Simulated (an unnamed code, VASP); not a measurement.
**TaN: VASP beside the unnamed code**

Contents of INCAR:

```
PREC = Accurate
ENCUT = 520
EDIFF = 1E-7
ISMEAR = -4
SIGMA = 0.1
LREAL = F
LASPH = T
NELM = 100
ALGO = Normal
ISIF = 2
LWAVE = F
LCHARG = T
GGA = PE
LELF = T
LVHAR = T
NBANDS = 15
```

Contents of KPOINTS:

```
regular mesh
0
Gamma
  9 9 8
```

File POSCAR:

```
TaN
1.0
    2.9380000000      0.0000000000      0.0000000000
   -1.4690000000      2.5443826363      0.0000000000
    0.0000000000      0.0000000000      2.8830000000
Ta N
1 1
Direct
    0.2833333333      0.5666666667      0.4250000000
    0.0500000000      0.1000000000      0.0750000000
```

Input for the unnamed code:

```yaml
crystal:
  lattice:
    - [2.938, 0.0, 0.0]
    - [-1.469, 2.5443826363, 0.0]
    - [0.0, 0.0, 2.883]
  atoms:
    - { symbol: Ta, position: [0.2833333333, 0.5666666667, 0.425] }
    - { symbol: "N", position: [0.05, 0.1, 0.075] }
kpoints:
  mp_grid: { grid: [9, 9, 8] }
scf:
  occupations: { method: tetrahedron_uncorrected }
  mixing: { algorithm: broyden, beta: 0.3, ndim: 4 }
hamiltonian:
  xc: pbe
  pseudopotentials: { kind: paw }
output:
  forces: true
  stress: true
  eigenvalues: true
  populations: true
```

Alike in both runs: task single point; functional PBE; k mesh 9 × 9 × 8; no spin polarisation.

|  | VASP | unnamed code |
| --- | --- | --- |
| version | VASP 6.6.1 | unnamed code |
| potentials or method | VASP PAW PBE potentials, release 64 (Ta_pv, N) | PAW with the unnamed code's default frozen-core files, scalar-relativistic |
| plane-wave cutoff (eV) | 520 | 420 |
| occupations | tetrahedron | tetrahedron-uncorrected |
| valence electrons in the cell | 16 | 18 |

```tsv
	VASP	unnamed code	unnamed code less VASP
gap on the k mesh at the Fermi level (eV)	none	none	-
rms of the force components (eV/Å)	13.471	12.661	-0.8109
```

Atom by atom the forces differ by 0.811 eV/Å (rms over components). A gap of «none» marks a metal or a gap that the smearing closes. The two sets of potentials don't hold the same shells in valence. The unnamed code warned: «band_table_not_solved_further».

Caveats: forces of over 1 eV/Å show positions far from the minimum, so gaps and moduli don't describe the material at rest. The runs have no spin-orbit coupling, so splittings on Ta are missing.

How long it took:

|  | VASP | unnamed code |
| --- | --- | --- |
| wall time | not given | 5.2 s |
| run on | 1 core | 1 thread |
| processor | Intel Xeon 6975P-C (Granite Rapids) | Arm Neoverse V2 |
| launch command | `mpirun -np 1 vasp_std > vasp.out` | `dft run input.yaml --threads 1 --pin off --max-ram 2048MiB --backend cpu --events-out ev --progress --plain --runs-dir out` |

Each run was timed once on a host shared with other jobs, which can slow it. A run may also have computed things that aren't shown. The unnamed code was a development build.
